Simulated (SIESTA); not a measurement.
Crystal: Ti4Al2CN.

```
Ti Al N C
1.0
     3.03741    0.00000    0.00000
    -1.51871    2.63048    0.00000
     0.00000    0.00000   13.64371
Ti Al N C
4 2 1 1
Direct
  0.66667 0.33333 0.08435
  0.33333 0.66667 0.91565
  0.33333 0.66667 0.58384
  0.66667 0.33333 0.41616
  0.33333 0.66667 0.25103
  0.66667 0.33333 0.74897
  0.00000 0.00000 0.50000
  0.00000 0.00000 0.00000
```

The cell comes from a database or a generator and needn't be the stable form of this composition.

```yaml
Program: SIESTA 5.4.2
Task: single point
Functional: PBEsol
Potentials_or_basis: PseudoDojo 0.4 standard (PBEsol files)
Basis: DZP (energy shift 0.003 Ry; two zetas on semicore shells)
Grid_cutoff: 800 Ry
Energy_shift: 0.003 Ry
k_mesh: 10 × 10 × 2
Occupations: fermi-dirac, width 0.05 eV
Spin: no spin polarisation
```

On this cell: pressure -3.7 GPa; largest force 0.109 eV/Å; band gap on the k mesh none (metal or under the smearing width).

The same run follows on a disturbed copy (atoms moved at random, drawn with an rms of 0.05 Å):

```xyz
8
Lattice="3.0374 0.0000 0.0000 -1.5187 2.6305 0.0000 0.0000 0.0000 13.6437" Properties=species:S:1:pos:R:3 pbc="T T T"
Ti    1.5464    0.8413    1.1656
Ti   -0.0281    1.7661   12.4580
Ti   -0.0494    1.7907    7.9686
Ti    1.4934    0.9076    5.6952
Al    0.0089    1.7840    3.4270
Al    1.5035    0.9500   10.2045
N    -0.0452    0.0180    6.8470
C     0.0243    0.0348    0.0088
```

**Question.** What does the disturbed cell give?

**Answer.** The energy (extrapolated to zero smearing) moves by +8.3 meV/atom; pressure -4.0 GPa; largest force 0.830 eV/Å; band gap on the k mesh none (metal or under the smearing width).

Forces in eV/Å, atoms in the order of the input:
```
Ti  -0.140  0.707 -0.392
Ti   0.463  0.174  0.658
Ti   0.077 -0.111  0.037
Ti  -0.094 -0.112  0.009
Al  -0.025 -0.085  0.196
Al  -0.061 -0.129 -0.030
N    0.143  0.253 -0.218
C   -0.366 -0.697 -0.261
```

Stress tensor (GPa, compression positive):
```
-4.18 -0.12 -0.49
-0.12 -4.68  0.48
-0.49  0.48 -3.22
```

Caveats: the basis of atomic orbitals isn't converged, which shifts pressures, moduli and gaps.

Time and hardware: of two timed runs behind this (PBEsol single point; inputs of 8 atoms), the shorter took 5.3 min of wall time and the longer 6 min, on one thread of Intel Xeon 6975P-C (Granite Rapids). Launch command: `siesta < Ti4Al2CN.fdf > Ti4Al2CN.out 2>&1`. The hosts were shared with other jobs, which can slow a run.
